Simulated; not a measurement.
# Charge transition levels of the H interstitial in AlAs, term by term

The calculation used DFT PBE, scalar-relativistic, plane waves, PAW. Settings: 420 eV cutoff, 3×3×3 k-mesh, Gaussian smearing of 0.01 eV, collinear spin in charge 0 alone.

Host crystal, relaxed:

```
CELL_PARAMETERS angstrom
0.00000 2.86396 2.86396
2.86396 0.00000 2.86396
2.86396 2.86396 0.00000
ATOMIC_POSITIONS crystal
Al 0.00000 0.00000 0.00000
As 0.75000 0.75000 0.75000
```

The H interstitial was set at (0.250, 0.250, 0.250) of the host cell, in a supercell of 8 sites (188 Å³), relaxed at fixed cell in each charge q. The host's Kohn–Sham gap is 1.50 eV and its static dielectric constant 11.6 (mean). For each charge: the supercell's free energy over the neutral one with q electrons exchanged at the valence band top, F(q) − F(0) + qE_v; the image-charge term; and the term that aligns the potential far from the defect with the host's.

| q | F(q) − F(0) + qE_v (eV) | image charge (eV) | alignment (eV) |
| --- | --- | --- | --- |
| +1 | 0.136 | 0.308 | -0.195 |
| 0 | 0.000 | 0.000 | 0.000 |
| -1 | 0.374 | 0.308 | -0.069 |

Problem. Add the terms and find the levels between neighbouring charges, ε(q/q′) = [A(q′) − A(q)]/(q − q′), with and without the two corrections.

Solution. A(q): 0.249 eV for +1, 0.000 eV for 0, 0.613 eV for -1.
```
 level corrected (eV over E_v) uncorrected (eV)
(+1/0)                    -0.25             -0.14
(0/-1)                     0.61              0.37
```

As a check, a point charge in a simple cubic cell of this volume has q²αe²/(2εL) = 0.308 q² eV (e² = 14.40 eV Å, α = 2.837, L = 5.73 Å); the shape of the real cell can change it somewhat. The term grows as q², so it pushes donor levels down and acceptor levels up. The program doubts the alignment for q = +1, -1, so levels beside it are uncertain by about that term.

Problem. Which of these charges is lowest with the Fermi level at the valence band top, at mid-gap and at the conduction band bottom?

Solution. The line A(q) + qE_F that lies lowest gives the charge: 0 at E_F = 0.00 eV, -1 at E_F = 0.75 eV, -1 at E_F = 1.50 eV. (+1/0) falls outside this Kohn–Sham gap, so the change of charge isn't reached within it; the real gap is usually wider and may hold a localised level, while a level that comes from a carrier in the host's bands only marks the band edge and moves with it. In charge +1, 0 the cell has partly filled levels, from a carrier spread over the host's bands, a defect level that the small cell broadens into a band, or a degenerate defect level that the symmetric start can't split, so the levels beside it are doubtful. In charge +1 the extra carrier may sit in the host's bands, sampled away from their edge; a term of -0.25 eV would put the level beside it at that edge (it also undoes corrections that don't apply to a spread carrier) and isn't included above. Charges beyond those computed could lie lower near the band edges.

Problem. The neutral defect forms at 1.94 eV with atoms taken from and returned to the elements. What are the formation energies at those three Fermi levels, and what share of sites would hold the defect at 1200 K with E_F at mid-gap, if the host still stood at that temperature?

Solution. E_f = E_f(0) + A(q) + qE_F = 1.94, 1.80, 1.04 eV. In the dilute limit the share is exp(−E_f/k_BT) = exp(−1.797/0.1034) = 2.8×10⁻⁸, leaving out degeneracy and vibrational entropy. This is the H-rich limit; a poorer supply of H, or a competing compound of it, raises E_f. The small cell and the narrow Kohn–Sham gap leave errors of tenths of an eV or more, which change the share by orders of magnitude.

Cost: 7 of the runs behind this took 0.81 to 16 s of wall time each (median 4 s), on 1 to 4 threads of Arm Neoverse V2 (where recorded). Of these: PBE single point (8 atoms), 0.81 s on 4 threads; PBE relaxation (3 runs, 9 atoms), 3 to 8.9 s each on 4 threads. This isn't a like-for-like benchmark. Some machines were shared, so the times are rough. The program was a development build.
